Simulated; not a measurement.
# Band structure of InPS4

```xyz
6
Lattice="-2.8115 2.8115 4.5290 2.8115 -2.8115 4.5290 2.8115 2.8115 -4.5290" Properties=species:S:1:pos:R:3 pbc="T T T"
In    0.0000    0.0000    0.0000
P     2.8115    0.0000    2.2645
S     1.7190    1.3433    1.1794
S     1.3433    3.9040   -1.1794
S     1.0925    1.4682    5.7084
S     1.4682   -1.0925    3.3496
```

Atom numbers follow the list: In1, P2, S3, S4, S5, S6.

The cell is COD entry 2106498, as deposited and not checked against the literature; nothing was relaxed.

No spin–orbit coupling, which matters for the heavy atoms here.

Computed with DFT, PBE, all-electron LAPW, scalar-relativistic.

Sampling and basis: a Γ-centred 4×4×5 k mesh, Fermi–Dirac smearing of 0.01 eV, basis error target 1 meV/atom, no spin polarisation; this mesh doesn't keep the crystal's whole symmetry, which leaves small spurious terms.

Points in fractions of the reciprocal vectors of this cell: Γ (0, 0, 0), X (0, 0, 0.5), P (0.25, 0.25, 0.25), N (0, 0.5, 0), M (0.5, 0.5, -0.5), S (0.346, 0.654, -0.346), S0 (-0.346, 0.346, 0.346). The path joins them by straight lines in the order Γ–X–P–N–Γ–M–S–S0–Γ; legs that retrace an earlier one aren't tabulated. Energies are in eV from the top of the valence band.

Question: List the levels at S0 between -20 and 6.5 eV.

Answer: -15.31, -14.18, -14.13, -13.95, -13.91, -13.84, -12.48, -12.22, -11.99, -7.65, -5.69, -4.77, -4.43, -4.07, -2.84, -2.03, -1.74, -1.23, -1.07, -0.75, -0.24, 2.79, 3.03, 3.77, 4.40, 4.90, 5.63, 6.50.

Question: List the levels at N between -20 and 6.5 eV.

Answer: -15.33, -14.23, -14.14, -13.97, -13.89, -13.87, -12.49, -12.09, -11.81, -8.04, -5.53, -5.06, -4.46, -3.71, -2.78, -2.34, -1.64, -1.42, -1.19, -0.53, -0.30, 2.92, 3.54, 4.06, 4.53, 5.42, 5.73, 5.92.

Question: List the levels at X between -20 and 6.5 eV.

Answer: -15.29, -14.28, -14.13, -13.90, -13.88, -13.85, -12.56, -12.12, -11.93, -7.76, -6.32, -4.79, -4.49, -3.48, -2.51, -2.35, -1.68, -1.33, -0.72, -0.55, 0.00, 2.56, 3.13, 3.96, 4.34, 4.69, 5.60, 6.05.

Question: What is the band gap?

Answer: 2.46 eV, indirect from X (0, 0, 0.5) to Γ.

Kohn–Sham gaps of semilocal functionals usually fall short of measured ones.

Run time: the run behind this (6 atoms in its input) took 2.1 min of wall time on 2 threads (processor not recorded). The program was a development build.
